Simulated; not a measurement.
MnRh under changes of volume

One of the cells (13.471 Å³/atom); the others are scaled copies at fixed shape and fractional positions:

```xyz
2
Lattice="2.7603 0.0000 0.0000 0.0000 2.7603 0.0000 0.0000 0.0000 3.5361" Properties=species:S:1:pos:R:3 pbc="T T T"
Rh    1.3801    1.3801    1.7681
Mn    0.0000    0.0000    0.0000
```

| Property | Result |
| --- | --- |
| Program | unnamed code |
| Functional | PBE0 |
| Potentials or basis | built-in PAW |
| Cutoff | 420 eV (not typed: the program's choice for these potentials) |
| k mesh | 6 × 6 × 4 |
| Occupations | fermi-dirac, width 0.05 eV |
| Spin | collinear spin, ferromagnetic start |
| Starting moments | [0.6, 4.0] μB |

```csv
volume (Å³/atom),energy over the lowest point (meV/atom),pressure (GPa),moment (μB per cell)
12.921,94.98,21.8,3.94
13.196,62.20,16.5,3.95
13.471,38.18,11.7,3.95
13.746,?,?,?
14.296,0.00,2.0,4.11
```

Question: What does the run at 13.746 Å³/atom give?

Answer: Energy over the lowest point 19.27 meV/atom; pressure 8.2 GPa; moment 4.06 μB per cell.

Worked out: A Birch-Murnaghan fit of order 2 (a polynomial in V^(-2/3)) to the other rows has its minimum at 14.56 Å³/atom, just outside them, with B0 = V·E''(V) = 138 GPa at fixed shape and positions, which overstates the stiffness. It gives 19.48 meV/atom at 13.746 Å³/atom, against the run's 19.27, and -dE/dV = 8.9 GPa, against 8.2. A parabola through the other rows of the moment, of slope 0.153 μB per Å³/atom there, gives 3.99 μB, against the run's 4.06.

Energies are extrapolated to zero smearing.

Caveats: all runs use coarse meshes; the magnetic or orbital state may not be the lowest; the PAW data sets come from PBE, with cores solved anew for the run's functional, which leaves a small shift of forces and pressure; the thresholds are loose for stress.

Run times: 5 timed runs behind this (PBE0 single point; inputs of 2 atoms) took 2.2 to 5.7 min of wall time each (median 2.8 min), on 2 threads of Intel Xeon at 2.5 GHz (Skylake/Cascade Lake). Launch command: `dft run input.yaml --threads 2 --pin off --max-ram 5632MiB --backend cpu --events-out ev --progress --plain --runs-dir out`. The hosts were shared, so the times are rough. The program was a development build.
